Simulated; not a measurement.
# SrZn2Sb2: pressure against volume

A database entry relaxed whole under r2SCAN (P-3m1):

```
CELL_PARAMETERS angstrom
4.51317 0.00000 0.00000
-2.25658 3.90852 0.00000
0.00000 0.00000 7.72405
ATOMIC_POSITIONS crystal
Sr 0.00000 0.00000 0.00000
Zn 0.33333 0.66667 0.63309
Zn 0.66667 0.33333 0.36691
Sb 0.33333 0.66667 0.27176
Sb 0.66667 0.33333 0.72824
```

The cell was scaled uniformly, its shape held, and the atoms relaxed at each volume with plane-wave PAW DFT (r2SCAN, 500 eV, 9×9×5 Γ-centred mesh, fermi-dirac occupations of width 0.100 eV; no spin, no spin-orbit coupling). One row is withheld.

```csv
volume (Å³/atom),energy over the lowest (meV/atom),pressure (GPa)
25.615,16.1,3.38
26.160,6.8,2.12
26.705,1.6,1.00
27.250,0.0,-0.01
27.795,?,?
28.340,6.2,-1.73
28.885,13.4,-2.47
```

Question: Fit the pressures of the other rows to the third-order Birch-Murnaghan form.

Answer: With f = [(V₀/V)^(2/3) − 1]/2 and P = 3B₀f(1 + 2f)^(5/2)[1 + 3(B₀′ − 4)f/2], least squares gives V₀ = 27.24 Å³ an atom, B₀ = 47.9 GPa and B₀′ = 4.4; the rows miss the fit by less than 0.01 GPa. The slope of the energies differs from these pressures by less than 0.05 GPa.

Question: What does the withheld row hold?

Answer: The fit gives -0.92 GPa at 27.795 Å³; the run gave -0.92 GPa and 1.6 meV an atom.

Caveats: the shape of the cell was held, so B₀ is an upper bound where the axes differ in stiffness; 0 K, fixed nuclei; the symmetry was kept, and this need not be the phase that is stable at 0 K; one mesh for all volumes; pressure is positive in compression.

Run times: 8 timed runs behind this (inputs of 5 atoms) took 34 to 80 s of wall time each (median 61 s), on 2 threads of Intel Xeon Platinum 8488C (Sapphire Rapids). Launch command: `dft run input.yaml --threads 2 --pin off --max-ram 5632MiB --backend cpu --events-out ev --progress --plain --runs-dir out`. The hosts were shared, and the program was a development build.
